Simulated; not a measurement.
**CdAu: distorted cells**

Level of theory: DFT PBE, scalar-relativistic, plane waves, PAW.

Settings: cutoff 420 eV, Γ-centred mesh 12×12×12 on the computed 2-atom cell, Gaussian smearing of 0.10 eV; no spin polarisation.

Reference cell:

```yaml
crystal:
  lattice:
    - [3.34000, 0.00000, 0.00000]
    - [0.00000, 3.34000, 0.00000]
    - [0.00000, 0.00000, 3.34000]
  atoms:
    - { symbol: Cd, position: [0.50000, 0.50000, 0.50000] }
    - { symbol: Au, position: [0.00000, 0.00000, 0.00000] }
```

Each variant moves atoms of this cell by the vectors given, if any (Å), and then applies a symmetric strain (tensor components, Cartesian axes). The reference cell isn't relaxed at this level. Energies are per atom at zero smearing, counted from the lowest variant. Pressure is positive in compression.

1. strain (xx yy zz yz xz xy, %) -4.17 0.95 2.71 1.94 1.35 1.36
2. strain (xx yy zz yz xz xy, %) -0.72 1.19 0.64 0.31 -0.12 3.00; moves: Cd1 (0.011, -0.013, 0.025); Au2 (-0.011, 0.013, -0.025)
3. no strain; moves: Au2 (0.150, 0.000, 0.000)
4. strain (xx yy zz yz xz xy, %) -1.96 -1.96 -1.96 -1.00 -1.00 -1.00
5. strain (xx yy zz yz xz xy, %) 3.06 3.06 3.06 0.00 0.00 0.00
6. strain (xx yy zz yz xz xy, %) -2.82 -2.82 -2.82 0.00 0.00 0.00

```csv
variant,ΔE (meV/atom),P (GPa),largest force (eV/Å),gap on mesh (eV),space group
1,12.0,5.68,0.00,0,P-1
2,9.1,3.91,0.27,0,P1
3,21.2,5.40,0.60,0,P4mm
4,?,?,?,?,?
5,0.0,-3.79,0.00,0,Pm-3m
6,?,?,?,?,?
```

Question: Give the withheld rows.

Answer:
```json
{"variant": "4", "ΔE (meV/atom)": "60.2", "P (GPa)": "12.84", "largest force (eV/Å)": "0.00", "gap on mesh (eV)": "0", "space group": "R-3m"}
{"variant": "6", "ΔE (meV/atom)": "96.3", "P (GPa)": "17.09", "largest force (eV/Å)": "0.00", "gap on mesh (eV)": "0", "space group": "Pm-3m"}
```

Spin-orbit coupling is left out, which matters for the bands of heavy elements.

Time and hardware: 6 timed runs behind this (PBE single point; inputs of 2 atoms) took 3 to 50 s of wall time each (median 9.2 s), on one thread (processor not recorded). Launch command: `dft run input.yaml --threads 1 --pin off --max-ram 1331MiB --backend cpu --events-out ev --progress --plain --runs-dir out`. The program was a development build.
